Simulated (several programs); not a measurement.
Many methods on one cell: ZrSe3 (P2_1/m)

ZrSe3 (started from an entry of an open crystallographic database), relaxed with r2SCAN+rVV10 in the unnamed code, was computed with several methods. The symmetry is P2_1/m (No. 11, monoclinic); a = 5.457 Å, b = 3.764 Å, c = 9.480 Å, β = 97.6° in the conventional setting, 24.12 Å³ an atom. Zr is surrounded by 8 Se at 2.73–2.90 Å; Se is surrounded by 4 Zr at 2.73–2.90 Å; Se is surrounded by 1 Se at 2.35 Å and 2 Zr at 2.74 Å; Se is surrounded by 1 Se at 2.35 Å and 2 Zr at 2.76 Å. Calculated for a static, non-magnetic cell.

```
Zr Se
1.0
     5.45674    0.00000   -0.00482
     0.00000    3.76375    0.00000
    -1.24806    0.00000    9.39733
Zr Se
2 6
Direct
  0.28556 0.25000 0.65630
  0.71444 0.75000 0.34370
  0.76309 0.25000 0.55475
  0.23691 0.75000 0.44525
  0.45641 0.25000 0.17343
  0.54359 0.75000 0.82657
  0.88497 0.25000 0.16776
  0.11503 0.75000 0.83224
```

Gaps and times are for a single point on this cell; volume and bulk modulus come from each method's own relaxation or energy curve at fixed shape, which is too stiff where a cell has free coordinates or axes. Times are rough, from shared hosts (AMD EPYC 7R13 Processor; Arm Neoverse V1; NVIDIA H100 80GB HBM3), and each method has its own mesh and cell size. A double dagger marks a value from a curve with shape and coordinates held. A star marks a curve whose lowest point is an end point. PM6 (MOPAC), PM7 (MOPAC), GFN1-xTB (tblite), GFN2-xTB (tblite) treat a cluster of cells at its zone centre, which samples few k points: where these miss a band edge, the gap comes out too large for that reason alone. Gaps from k meshes are read at a limited set of points (mesh, symmetry points, PBE's band edges), so each method's own least gap may be somewhat smaller. xTB and the PM methods were fitted mostly to molecules, and can miss a solid's gap by electronvolts. Minimal bases can be far off for gaps. Times of the plane-wave ladder aren't listed, since it ran on unlike processors and cards. Curves at held shape can't give the bulk modulus of a layered or molecular crystal, so none is listed. GLLB-SC's gap includes the derivative discontinuity. d marks a direct gap, i an indirect one (no mark: not told apart), a dash a value that wasn't computed or didn't pass its checks.

```
                              method              kind  gap (eV)  own volume (Å³/atom)  bulk modulus (GPa)  atoms computed  processor time
                          PBE-D3(BJ)         semilocal         –                 23.19                   –               8               –
                        r2SCAN+rVV10         semilocal         –                 24.12                   –               8               –
                              PBE-D4         semilocal         –                 23.55                   –               8               –
                   GFN1-xTB (tblite)     tight binding      0.69                23.28‡                   –         cluster               –
                   GFN2-xTB (tblite)     tight binding      0.55                     –                   –         cluster               –
light PBE (260 eV and a coarse mesh)  light plane-wave    0.42 i                     –                   –               8           7.6 s
                         PM6 (MOPAC)    semi-empirical      3.32                     –                   –         cluster               –
                         PM7 (MOPAC)    semi-empirical      3.75                     –                   –         cluster               –
                      PBE/SZV (CP2K)       small basis    0.68 i               26.29*‡                   –               8               –
                             PBE+SOC         semilocal    0.33 i                     –                   –               8               –
                     PBE/DZVP (CP2K)       small basis    0.35 i                24.79‡                   –               8               –
                                 PBE         semilocal    0.39 i                     –                   –               8               –
                                 LDA         semilocal    0.31 i                     –                   –               8               –
                               HSE06            hybrid    1.09 i                     –                   –               8               –
                              r2SCAN         semilocal    0.66 i                     –                   –               8               –
                      GLLB-SC (GPAW)   model potential      1.04                     –                   –               8               –
                                PBE0            hybrid    1.76 i                     –                   –               8               –
                             r2SCANh            hybrid    1.16 i                     –                   –               8               –
```

Against HSE06 (1.09 eV) and with closed or daggered gaps left aside, the nearest gap at the points sampled is that of GLLB-SC (GPAW) (-0.05 eV) and the farthest that of PM7 (MOPAC) (+2.66 eV). HSE06 is only a yardstick of convenience, and nearness to it can be luck.

Only the rows marked +SOC include spin-orbit coupling.
